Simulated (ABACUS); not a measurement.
**Ca2AsI: single point with PBE**

Ca2AsI:

```
I As Ca
1.0
     2.19850    1.26930    7.43000
    -2.19850    1.26930    7.43000
     0.00000   -2.53861    7.43000
I As Ca
1 1 2
Direct
  0.99914 0.99787 0.00489
  0.50544 0.49420 0.50036
  0.77943 0.76618 0.76245
  0.23657 0.21707 0.23866
```

The cell isn't the ideal one: atoms moved at random, drawn with an rms of 0.05 Å.

```yaml
Program: ABACUS 3.10.1
Task: single point
Functional: PBE
Potentials_or_basis: PseudoDojo NC SR 0.4.1 PBE standard
Cutoff: 1143 eV
Density_cutoff: 4572 eV
Basis: plane waves
k_mesh: 7 × 7 × 7
Occupations: fermi-dirac, width 0.05 eV
Spin: no spin polarisation
Radial_cutoff_of_the_potentials_pseudo_rcut: 10 bohr
SCF_threshold_on_the_density: 1e-08
Max_SCF_steps: 100
Eigensolver: dav
Mixing: broyden
Mixing_share: 0.7
Symmetry_key: 1
Bands: 26
```

* Pressure: 0.4 GPa
* Largest force: 0.147 eV/Å
* Band gap on the k mesh: 1.62 eV, indirect (least direct gap 1.90 eV)

Forces in eV/Å, atoms in the order of the input:
```
I    0.021  0.013 -0.030
As   0.051 -0.007  0.023
Ca  -0.012 -0.100 -0.089
Ca  -0.061  0.094  0.096
```

Stress tensor (GPa, compression positive):
```
 0.41 -0.03 -0.07
-0.03  0.18  0.27
-0.07  0.27  0.67
```

Levels at points of the mesh, in eV from the valence-band top:
```tsv
k point	band 17	band 18	band 19	band 20	band 21	band 22	band 23	band 24	band 25	band 26
(0.00, 0.00, 0.00)	-2.38	-2.36	-0.49	-0.04	0.00	2.23	3.00	3.01	3.20	3.67
```

It took 18 min on 4 MPI ranks on Intel(R) Xeon(R) Platinum 8375C CPU @ 2.90GHz (Ice Lake), on a shared host, peak memory 1.8 GiB a rank.

Caveat: spin-orbit coupling is left out, which moves the levels of the heavy elements; an odd mesh through Γ misses points on the zone boundary, where band edges often lie.
